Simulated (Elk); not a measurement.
KF (Carobbiite) in Elk: the effect of functional

The system is KF (Carobbiite).

```
K F
1.0
     0.00000    2.67185    2.67185
     2.67185    0.00000    2.67185
     2.67185    2.67185    0.00000
K F
1 1
Direct
  0.00000 0.00000 0.00000
  0.50000 0.50000 0.50000
```

Alike in all runs:

| Item | Value |
| --- | --- |
| Program | Elk 11.2.3 (patched build) |
| Task | band structure |
| Potentials or basis | APW+lo |
| rgkmax | 8 |
| k mesh | 9 × 9 × 9 |
| Occupations | fermi-dirac, width 0.05 eV |
| Spin | no spin polarisation |

```csv
functional,gap on the mesh (eV)
LDA,5.80
PBEsol,?
TB-mBJ,10.21
```

Question: What does the run with functional PBEsol give?

Answer: gap on the mesh 6.05 eV.

Caveats: this is a model potential without an energy functional, so only levels have meaning (some runs).

Runs at the PBE level aren't shown here.

Run times: 3 timed runs behind this (inputs of 2 atoms) took 12 to 50 s of wall time each, on 2 threads of Intel Xeon Platinum 8259CL (Skylake/Cascade Lake). The hosts were shared with other jobs.
